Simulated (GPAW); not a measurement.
# As2Ru (Anduoite) (Pnnm) in GPAW: dielectric tensor with LDA

Aim: the dielectric tensor of As2Ru (Anduoite) with LDA.

Everything below comes from runs of GPAW 26.7.0. Logs are shortened: lines on timing, memory, paths and dates and some standing lists are left out, and cuts for length are marked. The log counts tension as positive stress, the text compression.

## 1. Starting point

It takes space group Pnnm (No. 58, orthorhombic). The conventional cell has a = 5.428 Å, b = 6.183 Å, c = 2.969 Å, α = 90.00°, β = 90.00°, γ = 90.00°. Ru (site symmetry 2/m) is surrounded by 6 As at 2.45 to 2.47 Å. As (site symmetry m) has 3 Ru at 2.45 to 2.47 Å and 1 As at 2.48 Å as nearest neighbours.

## 2. Dielectric tensor, LDA

The input, run.py:

```python
import numpy as np
from ase import Atoms
from ase.dft.bandgap import bandgap
from ase.io import write
from gpaw import GPAW, PW
from gpaw.response.df import DielectricFunction

atoms = Atoms(['Ru', 'Ru', 'As', 'As', 'As', 'As'],
              cell=[[5.4279, 0.0, 0.0],
                    [0.0, 6.1834, 0.0],
                    [0.0, 0.0, 2.9685]],
              scaled_positions=[[0.5, 0.5, 0.5],
                                [0.0, 0.0, 0.0],
                                [0.33, 0.8666, 0.5],
                                [0.67, 0.1334, 0.5],
                                [0.83, 0.6334, 0.0],
                                [0.17, 0.3666, 0.0]],
              pbc=True)

calc = GPAW(mode=PW(450),
            xc='LDA',
            kpts={'size': (4, 4, 7), 'gamma': True},
            occupations={'name': 'fermi-dirac', 'width': 0.001},
            nbands=46,
            convergence={'density': 1e-06},
            maxiter=150,
            txt='gpaw.txt')
atoms.calc = calc
energy = atoms.get_potential_energy()
calc.write('gs.gpw')
write('result.traj', atoms)
print(f'Energy: {energy:.6f} eV')
print('Fermi level:', round(calc.get_fermi_level(), 4), 'eV')
print(f'Gap: {bandgap(calc)[0]:.4f} eV, direct: {bandgap(calc, direct=True)[0]:.4f} eV')

for size in [(5, 4, 8), (6, 6, 11)]:
    name = 'x'.join(str(n) for n in size)
    dense = calc.fixed_density(kpts={'size': size, 'gamma': True},
                               nbands=80, convergence={'bands': 74, 'eigenstates': 1e-7},
                               update_fermi_level=True, txt=f'dense-{name}.txt')
    dense.write(f'{name}.gpw', mode='all')
    df = DielectricFunction(f'{name}.gpw', frequencies=np.array([0.0]), hilbert=False, eta=0.001,
                            ecut=80, nbands=74, intraband=False, txt=f'df-{name}.txt')
    for xc in ['RPA', 'LR0.3', 'ALDA_X']:
        for direction in ['x', 'y', 'z', [0, 1, 1], [1, 0, 1], [1, 1, 0]]:
            e0, e = df.get_macroscopic_dielectric_constant(xc=xc, direction=direction)
            print(f'{name} {xc} {direction}: {e0:.4f} without, {e:.4f} with local fields')
```

Potentials or basis: the program's PAW data sets (release 1.2.1) made for this functional, pw.

Launch:

```
$ OMP_NUM_THREADS=1 python run.py
```

gpaw.txt:

```text
__  _  _
 | _ |_)|_||  |
 |__||  | ||/\| - 26.7.0

Input parameters:
  mode=PW(ecut=450.00000000000006),
  convergence={'density': 1e-06},
  kpts=MonkhorstPack(size=(4, 4, 7), gamma=True),
  maxiter=150,
  nbands=46,
  occupations=Occupations(name='fermi-dirac', width=0.001),
  xc=XC(name='LDA')

Diagonalizing LCAO Hamiltonian
Converting LCAO to pw mode
     .------------.
    /|            |
   / |            |
  /  |   As       |
 *   .---Ru-------.
 |  /     As  As /
 | /            /
 |/  As        /
 Ru-----------*

Atoms  # Å, Bohr magnetons
|   | symbol |        x |        y |        z |    initial magnetic moments |
|---|--------|----------|----------|----------|-----------------------------|
| 0 |     Ru | 2.713950 | 3.091700 | 1.484250 | ( 0.0000,  0.0000,  0.0000) |
| 1 |     Ru | 0.000000 | 0.000000 | 0.000000 | ( 0.0000,  0.0000,  0.0000) |
| 2 |     As | 1.791207 | 5.358534 | 1.484250 | ( 0.0000,  0.0000,  0.0000) |
| 3 |     As | 3.636693 | 0.824866 | 1.484250 | ( 0.0000,  0.0000,  0.0000) |
| 4 |     As | 4.505157 | 3.916566 | 0.000000 | ( 0.0000,  0.0000,  0.0000) |
| 5 |     As | 0.922743 | 2.266834 | 0.000000 | ( 0.0000,  0.0000,  0.0000) |

Unit cell  # Å
| periodic |        x |        y |        z |  lengths |    angles |
|----------|----------|----------|----------|----------|-----------|
|      yes | 5.427900 | 0.000000 | 0.000000 | 5.427900 | 90.000000 |
|      yes | 0.000000 | 6.183400 | 0.000000 | 6.183400 | 90.000000 |
|      yes | 0.000000 | 0.000000 | 2.968500 | 2.968500 | 90.000000 |

Number of symmetries: 4
Symmetry operations  # r_c * U_cc + t_c -> r_c
|   | kind |            matrix            |
|---|------|------------------------------|
| 0 |  E   |  1, 0, 0,  0, 1, 0,  0, 0, 1 |
| 1 |  σ   |  1, 0, 0,  0, 1, 0,  0, 0,-1 |
| 2 |  C2  | -1, 0, 0,  0,-1, 0,  0, 0, 1 |
| 3 |  i   | -1, 0, 0,  0,-1, 0,  0, 0,-1 |

BZ-sampling:
  Number of BZ points: 112
  Number of IBZ points: 40

  Monkhorst-Pack size: [4, 4, 7]
  Monkhorst-Pack shift: [0.125, 0.125, 0.0]

K-points  # in reciprocal-cell coordinates
|     |                                coordinates |     weight |
|-----|--------------------------------------------|------------|
|   0 | (  0.00000000,   0.00000000,   0.00000000) | 0.00892857 |
|   1 | (  0.00000000,   0.00000000,   0.14285714) | 0.01785714 |
|   2 | (  0.00000000,   0.00000000,   0.28571429) | 0.01785714 |
|   3 | (  0.00000000,   0.00000000,   0.42857143) | 0.01785714 |
|   4 | (  0.00000000,   0.25000000,   0.00000000) | 0.01785714 |
|   5 | (  0.00000000,   0.25000000,   0.14285714) | 0.03571429 |
|   6 | (  0.00000000,   0.25000000,   0.28571429) | 0.03571429 |
|   7 | (  0.00000000,   0.25000000,   0.42857143) | 0.03571429 |
|   8 | (  0.00000000,   0.50000000,   0.00000000) | 0.00892857 |
|   9 | (  0.00000000,   0.50000000,   0.14285714) | 0.01785714 |
| ... |                                            |            |
|  39 | (  0.50000000,   0.50000000,   0.42857143) | 0.01785714 |

Plane wave coefficients: 2178
Cutoff: 450.00000000000006 eV

Spin-components: 1 (collinear spins)
Bands:           46
Projectors:      32
Spin-degeneracy: 2
Datatype:        complex128

Parallelization:
  kpt:    1
  domain: 1
  band:   1

Density:
  Valence electrons: 52.0
  Components: 1
  Grid points: [27 32 15]
  Charge: 0.0  # |e|

Potential:
  Grid points: [27 32 15]

species:
  Ru:
    name:    Ruthenium
    Z:       44.0
    valence: 16
    core:    28
    charge:  0.0  # [|e|]
    compensation charges:
      type: gauss
      rc: 0.39  # [Å]
      lmax: 2
    cutoffs:
      filter: 2.16  # [Å]
      core: 1.30  # [Å]
    projectors
    | kind |    occ | energy [eV] | rcut [Å] |
    |------|--------|-------------|----------|
    |   4s |  2.000 |     -76.385 |    1.281 |
    |   5s |  1.000 |      -4.507 |    1.281 |
    |   4p |  6.000 |     -46.536 |    1.286 |
    |   5p |  0.000 |      -1.033 |    1.286 |
    |   4d |  7.000 |      -5.402 |    1.254 |
    |    d |        |      21.810 |    1.254 |

    Using partial waves for Ru as LCAO basis

  As:
    name:    Arsenic
    Z:       33.0
    valence: 5
    core:    28
    charge:  0.0  # [|e|]
    compensation charges:
      type: gauss
      rc: 0.33  # [Å]
      lmax: 2
    cutoffs:
      filter: 1.87  # [Å]
      core: 2.96  # [Å]
    projectors
    | kind |    occ | energy [eV] | rcut [Å] |
    |------|--------|-------------|----------|
    |   4s |  2.000 |     -14.691 |    1.058 |
    |   4p |  3.000 |      -5.342 |    1.058 |
    |    s |        |      12.520 |    1.058 |
    |    p |        |      21.869 |    1.058 |
    |    d |        |       0.000 |    1.058 |

    Using partial waves for As as LCAO basis

Reference energy: -491926.461206  # eV

eigensolver:
  PPCG
  Converge bands: occupied
  niter=2

density mixing:
  MSR1-Mixer
  Pratt-step length: 0.05
  Maximum mixing coefficient: 0.75
  Old densities: 10
  SVD Regularization: 0.005
  Good broyden scale: 1.0
  Trust region scale: 1.0
  Backstep threshold: 4.0
  History deletion threshold: 6.0
  Fourier metric: weight=20.0, sigma=0.015

occupation numbers:
  Fermi-Dirac:
    width: 0.0010  # eV

poisson solver:
  ecut: 3600.0000000000005  # eV

xc functional:
  name: None

convergence criteria:
- Maximum integral of absolute [dens]ity change: 1e-06 electrons / valence electron
- Maximum [total energy] change in last 3 cyles: 0.0005 eV / valence electron
- Maximum integral of absolute [eigenst]ate change: 4e-08 eV^2 / valence electron
maximum number of iterations: 150

SCF iterations
|iter     | |      energy | eigst |  dens |
|---------|-|-------------|-------|-------|
|iter:   1| |  -47.162941 | +0.29 |       |
|iter:   2| |  -47.016989 | -2.11 | -1.12 |
|iter:   3| |  -46.039451 | -1.59 | -1.14 |
|iter:   4| |  -45.980146 | -2.90 | -1.73 |
|iter:   5| |  -45.976540 | -3.56 | -2.07 |
|iter:   6| |  -45.969730c| -4.29 | -2.41 |
|iter:   7| |  -45.969610c| -4.95 | -2.78 |
|iter:   8| |  -45.969520c| -5.46 | -3.09 |
|iter:   9| |  -45.969516c| -6.69 | -3.72 |
|iter:  10| |  -45.969516c| -8.05c| -4.41 |
|iter:  11| |  -45.969516c| -8.08c| -4.75 |
|iter:  12| |  -45.969516c| -8.73c| -5.35 |
|iter:  13| |  -45.969516c| -9.26c| -5.81 |
|iter:  14| |  -45.969516c| -9.97c| -6.54c|

Converged in 14 steps
Energy contributions relative to reference atoms: (reference = -491926.461206)

Energy contributions:
  Kinetic:          44.473691
  Coulomb:         -45.909032
  Zero:             -0.554484
  External:          0.000000
  Xc:              -43.979692
  Entropy:          -0.000000
  Spinorbit:         0.000000
  ----------------------------
  Free energy:     -45.969516
  Extrapolated:    -45.969516

dipole moment: (-18.957766, -21.596464, -30.105632)  # |e|*Ang

Fermi level: 9.318
Eigenvalues  # (at kpt = [0.000, 0.000, 0.000])
| band index |      eig [eV] | occ [0-2] |
|------------|---------------|-----------|
|          0 |       -63.008 |     2.000 |
|        ... |               |           |
|         18 |         6.375 |     2.000 |
|         19 |         6.979 |     2.000 |
|         20 |         7.260 |     2.000 |
|         21 |         7.271 |     2.000 |
|         22 |         7.913 |     2.000 |
|         23 |         8.424 |     2.000 |
[... 8 lines left out ...]
|         32 |        15.250 |     0.000 |
|         33 |        15.646 |     0.000 |
|        ... |               |           |
|         45 |        22.851 |     0.000 |

Gap: 0.446 eV
Transition (v -> c):
  (s=0, k=37, n=25, [0.50, 0.50, 0.14]) -> (s=0, k=2, n=26, [0.00, 0.00, 0.29])
Direct/indirect transitions are different
Direct gap: 0.798 eV
Transition at: (s=0, k=6, n=25, [0.00, 0.25, 0.29])
# Writing to gs.gpw (mode='')
```

It took 18 min on 1 thread of Arm Neoverse V2, shared host; peak memory 2.2 GiB.

What came out:

```yaml
Free_energy: -45.9695 eV
Band_gap_on_the_k_mesh: 0.45 eV, indirect (least direct gap 0.80 eV)
Electronic_dielectric_tensor_diagonal: 21.30, 26.11, 17.33
```

Electronic dielectric tensor:
```
21.30  0.00  0.00
 0.00 26.11  0.00
 0.00  0.00 17.33
```

Caveat: the gap is small at this level, which inflates the dielectric constant; the long-wavelength limit can be off by several per cent where d states take part; an odd mesh through Γ misses points on the zone boundary, where band edges often lie.
